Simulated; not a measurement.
## AlGaP2: strain energy, fitted

AlGaP2, P-4m2, a = 3.896 Å, c = 5.502 Å. The structure is a Materials Project entry; whether it is the stable form wasn't checked. The program: PBE, PAW, 420 eV, Γ-centred 8×8×6 mesh on 4 atoms, Gaussian smearing 0.02 eV; no spin polarisation. Series: uniaxial strain along c, with a, b and atoms relaxed; x is the strain in per cent. y is the free energy over the unstrained cell, V0 = 20.879 Å³/atom.

```tsv
x (%)	y (meV/atom)
-4.5	?
-3.0	5.17
-1.5	1.33
0.0	0.00
1.5	1.30
3.0	5.30
4.5	12.09
```

Problem. Fit y = c2 x² + c3 x³ to the other rows, turn c2 into a modulus, and predict the missing energy.

Solution. Least squares on the rows shown. y = 0.5831 x² + 0.002974 x³. In eV per unit strain² c2 is 5.831; this is Young's modulus along the axis (E = ½ Y V0 ε²): 2 × 5.831 × 160.2 / (20.879) = 89 GPa. At x = -4.5 the fit asked for gives 11.54 meV/atom. The run gave 11.41 meV/atom, so the fit is 0.13 meV/atom too high, a small miss on the scale of the series.

Timing: 14 of the runs behind this (inputs of 4 atoms) needed 2.9 to 70 s of wall time each (median 25 s), on one thread of AMD EPYC 9R45 (Zen 5) or Intel Xeon Platinum 8259CL (Skylake/Cascade Lake). The hosts were shared, and the program was a development build.
